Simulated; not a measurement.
Here is a calculation.

File input.yaml:

```yaml
crystal:
  lattice:
    - [3.744669, -1.831055, 0.0]
    - [3.744669, 1.831055, 0.0]
    - [-0.726847, 0.0, 6.465946]
  atoms:
    - { symbol: Br, position: [0.354226, 0.354226, 0.766772] }
    - { symbol: Br, position: [0.645774, 0.645774, 0.233228] }
    - { symbol: Cr, position: [0.0, 0.0, 0.0], spin: 3.0 }
kpoints:
  mp_grid: { grid: [8, 8, 4] }
  band_path:
    path:
      - [0.0, 0.0, 0.0]
      - [0.5, 0.5, -1.0]
      - [0.2559346213, 0.2559346213, -1.3555755693]
      - [0.5, 0.5, -0.5]
      - [0.6972530148, 0.3027469852, -0.5]
    npoints: 10
scf:
  occupations: { method: fermi_dirac, width: 0.05 }
hamiltonian:
  xc: pbesol
  pseudopotentials:
    kind: all_electron
    lapw: { basis_error: 0.002 }
    relativity: none
magnetization:
  spin_polarized: true
output:
  forces: true
  stress: true
  eigenvalues: true
```

Potentials or basis: all-electron LAPW, non-relativistic.

Command:

```bash
$ dft run input.yaml --threads 4 --pin off --max-ram 12288MiB --backend cpu --events-out ev --progress --plain --runs-dir out
```

**Question.** Estimate the absolute moment.

**Answer.** 4.20 μB per cell.

**Question.** What does it give for the band gap along the path?

**Answer.** 0.73 eV, indirect (least direct gap 0.77 eV).

**Question.** What does it give for the site moments?

**Answer.** Br -0.02; Cr +3.70 μB.

Forces on the atoms (eV/Å):
```
Br   0.085  0.000  0.332
Br  -0.085  0.000 -0.332
Cr   0.000  0.000  0.000
```

Caveat: relativity is left out, which matters for the heavier elements.

Time and hardware: the PBEsol band structure behind this (3 atoms in its input) took 47 s (wall time) on 4 threads of AMD EPYC 7R43 (Zen 3), with a peak memory of 0.85 GiB. The host was shared, and the program was a development build.
